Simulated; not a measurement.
RbAu: estimating a transition pressure

Theory: DFT PBE, scalar-relativistic, plane waves, PAW. Settings: cutoff 420 eV, Γ-centred meshes spaced at most about 0.3 Å⁻¹, and about 0.25 Å⁻¹ or finer for metals (2π included), Gaussian smearing. No spin polarisation.

Temperature and zero-point effects are left out. All cells are relaxed at this level.

```json
{"form": "A", "space group": "Pm-3m (No. 221)", "conventional cell": "a = 4.195 Å", "V (Å³/atom)": "36.92", "E over A (meV/atom)": "0"}
{"form": "B", "space group": "Fd-3m (No. 227)", "conventional cell": "a = 8.006 Å", "V (Å³/atom)": "32.07", "E over A (meV/atom)": "120"}
```

Problem. Estimate the pressure at which B overtakes A in enthalpy, neglecting compression.

Solution. With H = E + PV and fixed volumes, the enthalpies cross at P = ΔE/(V_A − V) for a denser form of volume V). For B: 0.120 eV / 4.85 Å³ = 0.0247 eV/Å³ = 4.0 GPa. (1 eV/Å³ = 160.2 GPa.) The more open form is usually the softer one, so ΔV shrinks under load and the true crossing tends to lie higher; dense phases that weren't computed may step in before it.

Origin: A, reached from a measured cell (COD), among other starts; B, invented. Spin–orbit coupling, which can matter for Au, is left out.
